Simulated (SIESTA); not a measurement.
## TiPt: single point with PBE

The system is TiPt.

```
CELL_PARAMETERS angstrom
3.19200 0.00000 0.00000
0.00000 3.19200 0.00000
0.00000 0.00000 3.31968
ATOMIC_POSITIONS crystal
Pt 0.00000 0.00000 0.00000
Ti 0.50000 0.50000 0.50000
```

The cell isn't the ideal one: cell strained along z.

```json
{
  "Program": "SIESTA 5.4.2",
  "Task": "single point",
  "Functional": "PBE",
  "Potentials or basis": "PseudoDojo 0.4 standard (PBE files)",
  "Basis": "DZP (energy shift 0.003 Ry; two zetas on semicore shells)",
  "Grid cutoff": "800 Ry",
  "Energy shift": "0.003 Ry",
  "k mesh": "8 × 8 × 8",
  "Occupations": "fermi-dirac, width 0.05 eV",
  "Spin": "no spin polarisation"
}
```

```json
{
 "Pressure": "-8.1 GPa",
 "Band gap on the k mesh": "none (metal or under the smearing width)"
}
```

Stress tensor (GPa, compression positive):
```
-9.06  0.00  0.00
 0.00 -9.06  0.00
 0.00  0.00 -6.24
```

It took 94 s on 1 thread of Intel(R) Xeon(R) 6975P-C (Granite Rapids), with other jobs on the host, peak memory 0.38 GiB.

Caveat: short orbitals over semicore shells can move pressures by several GPa; the basis of atomic orbitals isn't converged, which shifts pressures, moduli and gaps. Spin-orbit coupling is left out, which matters for the levels of Pt.
